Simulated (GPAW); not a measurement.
The system is SnTe.

```xyz
2
Lattice="0.0000 3.1509 3.1509 3.1509 0.0000 3.1509 3.1509 3.1509 0.0000" Properties=species:S:1:pos:R:3 pbc="T T T"
Te    3.1509    3.1509    3.1509
Sn    0.0000    0.0000    0.0000
```

- Program: GPAW 26.7.0
- Task: relaxation of cell and atoms
- Functional: revPBE
- Potentials or basis: the program's PAW data sets (release 1.2.1) made for this functional
- Cutoff: 600 eV
- Basis: pw
- k mesh: 7 × 7 × 7
- Occupations: fermi-dirac, width 0.05 eV
- Spin: no spin polarisation

At the start: pressure 3.0 GPa; volume 31.28 Å³/atom.

Q: Where does the relaxation end?

A: Over 11 steps the energy falls by 19.7 meV/atom and the volume is 33.54 Å³/atom (+7.2 %); space group Fm-3m (No. 225, to 0.05 Å).

The path:
```
step  energy change (eV)  largest force (eV/Å)  pressure (GPa)  volume (Å³)
   1              0.0000                0.0000            2.98        62.56
   2             -0.0095                0.0000            2.55        63.11
   3             -0.0236                0.0000            1.79        64.15
   4             -0.0353                0.0000            0.86        65.55
   5             -0.0393                0.0000           -0.08        67.17
   6             -0.0393                0.0000           -0.08        67.16
   7             -0.0393                0.0000           -0.08        67.15
   8             -0.0393                0.0000           -0.07        67.14
   9             -0.0393                0.0000           -0.06        67.12
  10             -0.0393                0.0000           -0.05        67.10
  11             -0.0393                0.0000           -0.04        67.08
```

Final structure:
```
Te Sn
1.0
     0.00000    3.22494    3.22494
     3.22494    0.00000    3.22494
     3.22494    3.22494    0.00000
Te Sn
1 1
Direct
  0.50000 0.50000 0.50000
  0.00000 0.00000 0.00000
```

Caveat: the real-space grid changes only in steps as the cell moves.

The revPBE cell relaxation behind this (2 atoms in its input) took 2.5 min (wall time) on one thread of Arm Neoverse V1. The host was shared with other jobs, which can slow a run.
